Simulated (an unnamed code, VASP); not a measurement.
**Two plane-wave programs on TiH2**

File INCAR:

```
SYSTEM = TiH2
ALGO = Normal
EDIFF = 1E-7
ENCUT = 520
GGA = PE
ISIF = 2
ISMEAR = -1
LASPH = .TRUE.
LCHARG = .FALSE.
LREAL = .FALSE.
LWAVE = .FALSE.
NBANDS = 14
NELM = 100
PREC = Accurate
SIGMA = 0.05
```

The input KPOINTS:

```
k-points
0
G
  12 12 12
  0 0 0
```

File POSCAR:

```
TiH2
1.0
   -1.5857849120      1.5857849120      2.1191807766
    1.5857849120     -1.5857849120      2.1191807766
    1.5857849120      1.5857849120     -2.1191807766
Ti H
1 2
Direct
    0.0000000000      0.0000000000      0.0000000000
    0.2500000000      0.7500000000      0.5000000000
    0.7500000000      0.2500000000      0.5000000000
```

Contents of input.yaml:

```yaml
crystal:
  lattice:
    - [-1.585784912, 1.585784912, 2.1191807766]
    - [1.585784912, -1.585784912, 2.1191807766]
    - [1.585784912, 1.585784912, -2.1191807766]
  atoms:
    - { symbol: Ti, position: [0.0, 0.0, 0.0] }
    - { symbol: H, position: [0.25, 0.75, 0.5] }
    - { symbol: H, position: [0.75, 0.25, 0.5] }
hamiltonian:
  xc: pbe
  pseudopotentials: { kind: paw }
kpoints:
  mp_grid: { grid: [12, 12, 12] }
scf:
  occupations: { method: fermi_dirac, width: 0.05 }
output:
  forces: true
  stress: true
  eigenvalues: true
  write_density: true
  write_potential: true
  elf: true
  volumetric_format: npy
```

Change from the starting cell: volume scaled by 0.98.

Alike in both runs: task single point; functional PBE; k mesh 12 × 12 × 12; occupations fermi-dirac, width 0.05 eV; no spin polarisation.

|  | VASP | unnamed code |
| --- | --- | --- |
| version | VASP 6.6.1 | unnamed code |
| potentials or method | VASP PAW PBE potentials, release 64 (Ti_sv, H) | unnamed-code PAW |
| plane-wave cutoff (eV) | 520 | 420 |
| valence electrons in the cell | 14 | 14 |

The unnamed code gave:

- gap on the k mesh at the Fermi level (eV): none
- pressure (GPa): 1.9
- largest component of the traceless stress (GPa): 0.32

Question: What did VASP give for the same quantities?

Answer: gap on the k mesh at the Fermi level (eV): none; pressure (GPa): 1.9; largest component of the traceless stress (GPa): 0.33.

A gap of «none» marks a metal or a gap that the smearing closes.

How long it took:

|  | VASP | unnamed code |
| --- | --- | --- |
| wall time | not given | 2.9 s |
| run on | 1 core | 1 thread |
| processor | Intel Xeon Platinum 8488C (Sapphire Rapids) | Intel Xeon at 2.3 GHz |
| launch command | `mpirun -np 1 vasp_std > vasp.out` | `dft run input.yaml --threads 1 --pin off --max-ram 3584MiB --backend cpu --events-out ev --progress --plain --runs-dir out` |

Each run was timed once on a shared host, so it is rough. A time includes anything else that the run computed. The unnamed code was a development build.
